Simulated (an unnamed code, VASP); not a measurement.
One calculation of FeBiO3, two programs

File INCAR:

```
ALGO     = Normal         # electronic algorithm
EDIFF    = 1E-6           # SCF threshold, eV
ENCUT    = 520            # plane-wave cutoff, eV
GGA      = CA             # functional
ISIF     = 2              # what is computed and relaxed
ISMEAR   = 0              # smearing method
ISPIN    = 2              # spin polarisation
LASPH    = T              # aspherical terms in the spheres
LCHARG   = T              # write CHGCAR
LELF     = T              # ELF
LMAXMIX  = 4              # l up to which the mixer works
LORBIT   = 11             # projections on sites
LREAL    = F              # projectors in reciprocal space
LVHAR    = T            
LWAVE    = F              # write WAVECAR
MAGMOM   = 0 3 0 0 0      # initial moments
NELM     = 100            # most SCF steps
PREC     = Accurate       # precision mode
SIGMA    = 0.02           # smearing width, eV
```

The input KPOINTS:

```
k-points
0
Gamma
  7 7 7
```

POSCAR

```
FeBiO3
1.0
    2.7847143978      1.6077556072      2.2975621059
   -2.7847143978      1.6077556072      2.2975621059
    0.0000000000     -3.2155112144      2.2975621059
Bi Fe O
1 1 3
Direct
    0.0000000000      0.0000000000      0.0000000000
    0.5000000000      0.5000000000      0.5000000000
    0.5000000000      0.5000000000      0.0000000000
    0.5000000000      0.0000000000      0.5000000000
    0.0000000000      0.5000000000      0.5000000000
```

File input.yaml:

```yaml
crystal:
  lattice:
    - [2.7847143978, 1.6077556072, 2.2975621059]
    - [-2.7847143978, 1.6077556072, 2.2975621059]
    - [0.0, -3.2155112144, 2.2975621059]
  atoms:
    - { symbol: Bi, position: [0.0, 0.0, 0.0] }
    - { symbol: Fe, position: [0.5, 0.5, 0.5], spin: 3.0 }
    - { symbol: O, position: [0.5, 0.5, 0.0] }
    - { symbol: O, position: [0.5, 0.0, 0.5] }
    - { symbol: O, position: [0.0, 0.5, 0.5] }
hamiltonian:
  xc: lda
  pseudopotentials: { kind: paw }
magnetization:
  spin_polarized: true
kpoints:
  mp_grid: { grid: [7, 7, 7] }
scf:
  occupations: { method: gaussian, width: 0.02 }
output:
  forces: true
  stress: true
  eigenvalues: true
  write_density: true
  write_potential: true
  elf: true
  volumetric_format: npy
```

Measurements of this composition are mostly on another form, of space group No. 161.

Alike in both runs: task single point; functional LDA; k mesh 7 × 7 × 7; occupations gaussian, width 0.02 eV; collinear spin, ferromagnetic start.

```csv
,VASP,unnamed code
version,VASP 6.6.1,unnamed code
potentials or method,"VASP PAW LDA potentials, release 54 (Bi_d, Fe, O)",unnamed-code PAW
plane-wave cutoff (eV),520,420
valence electrons in the cell,41,49
```

The unnamed code gave:

```
gap on the k mesh at the Fermi level (eV)                     : none
pressure (GPa)                                                : -21.6
largest component of the traceless stress (GPa)               : 0.71
net moment per atom (μB)                                      : 0.65
size of the moment on the site where the two differ most (μB) : 2.69
```

Problem. Which values does VASP return?

Solution. gap on the k mesh at the Fermi level (eV): none; pressure (GPa): -21.6; largest component of the traceless stress (GPa): 0.68; net moment per atom (μB): 0.63; size of the moment on the site where the two differ most (μB): 2.79.

Site moments also hang on the region over which each program counts them. A gap of «none» marks a metal or a gap that the smearing closes. The two sets of potentials don't hold the same shells in valence.

Caveats: so large a pressure means that the cell lies far from this level's equilibrium, or that cutoff or potentials fall short; spin-orbit coupling is left out, which moves the levels of the heavy elements; a cell with one magnetic atom can't hold antiferromagnetic order, which such compounds often take; semilocal functionals often make such compounds metallic where correlation or magnetic order opens a gap, which also shifts bond lengths; the pressure holds a Pulay correction of +0.8 GPa for the finite cutoff (unnamed code); the PAW data sets come from PBE, with cores solved anew for the run's functional, which leaves a small shift of forces and pressure (unnamed code). With open d or f shells a metallic result of LDA can be an artefact of self-interaction; +U or a hybrid may open a gap.

Run times:

- unnamed code: 10 s of wall time on 2 threads of an Arm Neoverse V1, started by `dft run input.yaml --threads 2 --pin off --max-ram 5632MiB --backend cpu --events-out ev --progress --plain --runs-dir out`.

Each run was timed once on a host shared with other jobs, which can slow it. A time includes anything else that the run computed. The unnamed code was a development build. These times show the scale of the cost.
